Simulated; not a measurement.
# What moves the pressure of ScAg?

```xyz
2
Lattice="3.4211 0.0000 0.0000 0.0000 3.4211 0.0000 0.0000 0.0000 3.4211" Properties=species:S:1:pos:R:3 pbc="T T T"
Sc    1.7106    1.7106    1.7106
Ag    0.0000    0.0000    0.0000
```

Atoms are numbered in the order listed.

The cell is the one relaxed in the Materials Project (mp-11237), not relaxed further here; entries there can be hypothetical.

All numbers below come from DFT, PBEsol, all-electron LAPW, scalar-relativistic.

The runs use a Γ-centred 10×10×10 k mesh, Fermi–Dirac smearing of 0.05 eV, basis error target 0.25 meV/atom, no spin polarisation.

In this reference run the pressure is -2.8 GPa (positive in compression). Each change below is made alone, on the same k mesh, with fractional coordinates held unless an atom is moved; x, y and z are the Cartesian axes.

**Question.** One change shifts the pressure by +3.9 GPa. Which?
A. functional lda
B. no relativity
C. z strained by -1.5 % at fixed volume
D. atom 1 (Sc) moved by (0.1155, 0.1155, 0.1155) Å
E. x and y strained by -1.5 %, z held
F. volume scaled by 0.98

**Answer.** B. The others give: functional lda, -3.4 GPa; atom 1 (Sc) moved by (0.1155, 0.1155, 0.1155) Å, +0.8 GPa; volume scaled by 0.98, +1.7 GPa; z strained by -1.5 % at fixed volume, 0.0 GPa; x and y strained by -1.5 %, z held, +2.6 GPa.

Timing: 7 timed runs behind this (inputs of 2 atoms) took 15 to 67 s of wall time each (median 23 s), on one thread (processor not recorded). Launch command of the longest: `dft run input.yaml --threads 1 --pin off --max-ram 2048MiB --backend cpu --events-out ev --progress --plain --runs-dir out`. The program was a development build.
